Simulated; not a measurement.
CsMgF$_{3}$: from a migration barrier to a jump rate

Theory: DFT PBE, scalar-relativistic, plane waves, PAW. Cutoff 420 eV, Γ-centred 4×4×4 k-points, Gaussian smearing of 0.05 eV. No spin polarisation.

In a supercell of 20 sites an atom of Cs jumps into a neighbouring Cs vacancy, a = 4.25 Å from site to site in the perfect crystal, with a cell charge of -1 (uniform background, no finite-size correction). The half-way point, relaxed in its symmetry, lies 2.665 eV above the relaxed vacancy. Take it as the barrier; the order of the saddle wasn't checked, and the cell is small.

Problem. With an assumed attempt frequency of 10¹³ s⁻¹, how often does the jump happen, and how fast does the vacancy diffuse?

Solution. Transition-state theory gives Γ = ν exp(−E/k_BT), and one such jump direction contributes Γa²/6 to the vacancy's diffusion coefficient averaged over directions:

| T (K) | E/k_BT | Γ (1/s) | Γa²/6 (cm²/s) |
| --- | --- | --- | --- |
| 300 | 103.1 | 1.7 × 10^-32 | 5.2 × 10^-48 |
| 600 | 51.5 | 4.1 × 10^-10 | 1.2 × 10^-25 |
| 1000 | 30.9 | 3.7 × 10^-1 | 1.1 × 10^-16 |
| 1500 | 20.6 | 1.1 × 10^4 | 3.4 × 10^-12 |

The rate reaches one jump a second at T = E/(k_B ln 10¹³) = 1033 K. The number of equivalent jumps multiplies D if they link up through the crystal; a hop between two sites alone gives no long-range diffusion, which then waits on a higher barrier. In either case the atoms' own diffusion carries the vacancy concentration and a correlation factor besides. Rows above the melting point are formal, and so are rows where E/k_BT falls under about 3, since the theory needs rare jumps.

Problem. How much does an error of 0.1 eV in the barrier matter?

Solution. It multiplies the rate by exp(0.1 eV/k_BT): 48 at 300 K and 3.2 at 1000 K, more than the usual doubt about ν at low temperature.

Cost: 2 runs of about 7.7 core-minutes in all, on Arm Neoverse N1 (shared hosts).